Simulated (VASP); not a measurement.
## CaSnO3 under changes of volume

One of the cells (13.552 Å³/atom); the others are scaled copies at fixed shape and fractional positions:

```
Sn Ca O
1.0
     2.76169    1.59446    5.12925
    -2.76169    1.59446    5.12925
     0.00000   -3.18892    5.12925
Sn Ca O
2 2 6
Direct
  0.84470 0.84470 0.84470
  0.15530 0.15530 0.15530
  0.63300 0.63300 0.63300
  0.36700 0.36700 0.36700
  0.04000 0.80000 0.44700
  0.80000 0.44700 0.04000
  0.44700 0.04000 0.80000
  0.96000 0.20000 0.55300
  0.20000 0.55300 0.96000
  0.55300 0.96000 0.20000
```

| Quantity | Value |
| --- | --- |
| Program | VASP 6.6.1 |
| Functional | PBE |
| Potentials or basis | VASP PAW PBE potentials, release 64 (Sn_d, Ca_sv, O) |
| Cutoff | 520 eV |
| k mesh | 6 × 6 × 6 |
| Occupations | fermi-dirac, width 0.05 eV |
| Spin | no spin polarisation |

| volume (Å³/atom) | energy over the lowest point (meV/atom) | pressure (GPa) | gap on the mesh (eV) | largest force (eV/Å) |
| --- | --- | --- | --- | --- |
| 12.489 | 123.31 | 24.6 | 3.89 | 2.751 |
| 12.755 | 86.20 | 19.8 | 3.72 | 2.485 |
| 13.020 | 56.63 | 15.5 | 3.56 | 2.239 |
| 13.552 | ? | ? | ? | ? |
| 13.817 | 6.14 | 5.0 | 3.09 | 1.609 |
| 14.083 | 0.00 | 2.1 | 2.94 | 1.430 |

What does the run at 13.552 Å³/atom give?

Energy over the lowest point 17.24 meV/atom; pressure 8.1 GPa; gap on the mesh 3.24 eV; largest force 1.803 eV/Å.

Worked out: A Birch-Murnaghan fit of order 3 (a polynomial in V^(-2/3)) to the other rows has its minimum at 14.31 Å³/atom, just outside them, with B0 = V·E''(V) = 134 GPa and B' = 4.4 at fixed shape and positions, which overstates the stiffness. It gives 17.20 meV/atom at 13.552 Å³/atom, against the run's 17.24, and -dE/dV = 8.3 GPa, against 8.1. A straight line through the other rows of the gap, of slope -7.9 eV per unit of ln V, gives 3.24 eV, against the run's 3.24.

Energies are extrapolated to zero smearing.

Caveats: spin-orbit coupling is left out, which moves the levels of the heavy elements; forces of over 1 eV/Å show positions far from the minimum, so gaps and moduli don't describe the material at rest.

A mesh can miss the band edges.

Timing: 6 timed runs behind this (PBE equation of state; inputs of 10 atoms) took 4.8 to 7 min of wall time each (median 5 min), on one MPI rank of Intel Xeon Platinum 8488C (Sapphire Rapids). Launch command: `mpirun -np 1 vasp_std > vasp.out`. The hosts were shared, so the times are rough.
